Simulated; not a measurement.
GeSe:

```
Se Ge
1.0
    10.79000    0.00000    0.00000
     0.00000    3.82000    0.00000
     0.00000    0.00000    4.38000
Se Ge
4 4
Direct
  0.14800 0.25000 0.50300
  0.64800 0.25000 0.99700
  0.35200 0.75000 0.00300
  0.85200 0.75000 0.49700
  0.87900 0.25000 0.10600
  0.37900 0.25000 0.39400
  0.62100 0.75000 0.60600
  0.12100 0.75000 0.89400
```

- Program: an electronic-structure code
- Task: relaxation of cell and atoms
- Functional: revPBE
- Dispersion: D4
- Potentials or basis: built-in PAW
- Cutoff: 420 eV (not typed: the program's choice for these potentials)
- k mesh: 3 × 7 × 6
- Occupations: fermi-dirac, width 0.05 eV
- Spin: no spin polarisation

At the start: volume 22.57 Å³/atom.

Q: Where does the relaxation end?

A: It ends after 7 steps and the volume is 21.99 Å³/atom (-2.6 %); space group Pnma (No. 62, to 0.05 Å).

The path:
```tsv
step	energy change (eV)	largest force (eV/Å)	volume (Å³)
1	0.0000	0.2593	180.53
2	-0.0286	0.1641	178.04
3	-0.0476	0.0330	175.11
4	-0.0475	0.0171	176.96
5	-0.0492	0.0169	175.89
6	-0.0494	0.0067	175.92
7	-0.0488	0.0067	175.92
```

Final structure:
```yaml
crystal:
  lattice:
    - [10.71555, 0.00000, 0.00000]
    - [0.00000, 3.85158, 0.00000]
    - [0.00000, 0.00000, 4.26251]
  atoms:
    - { symbol: Se, position: [0.14400, 0.25000, 0.49722] }
    - { symbol: Se, position: [0.64400, 0.25000, 0.00278] }
    - { symbol: Se, position: [0.35600, 0.75000, 0.99722] }
    - { symbol: Se, position: [0.85600, 0.75000, 0.50278] }
    - { symbol: Ge, position: [0.88085, 0.25000, 0.10154] }
    - { symbol: Ge, position: [0.38085, 0.25000, 0.39846] }
    - { symbol: Ge, position: [0.61915, 0.75000, 0.60154] }
    - { symbol: Ge, position: [0.11915, 0.75000, 0.89846] }
```

Caveat: the plane-wave basis is chosen anew once the cell has moved, so the energies of steps on either side of that aren't comparable; the PAW data sets come from PBE, with cores solved anew for the run's functional, which leaves a small shift of forces and pressure.

Cost: the revPBE+D4 cell relaxation behind this (8 atoms in its input) took 2.1 min on 2 threads of Arm Neoverse V2, with a peak memory of 0.67 GiB. The command was `dft run input.yaml --threads 2 --pin off --max-ram 5120MiB --backend cpu --events-out ev --progress --plain --runs-dir out`. The host was shared, and the program was a development build.
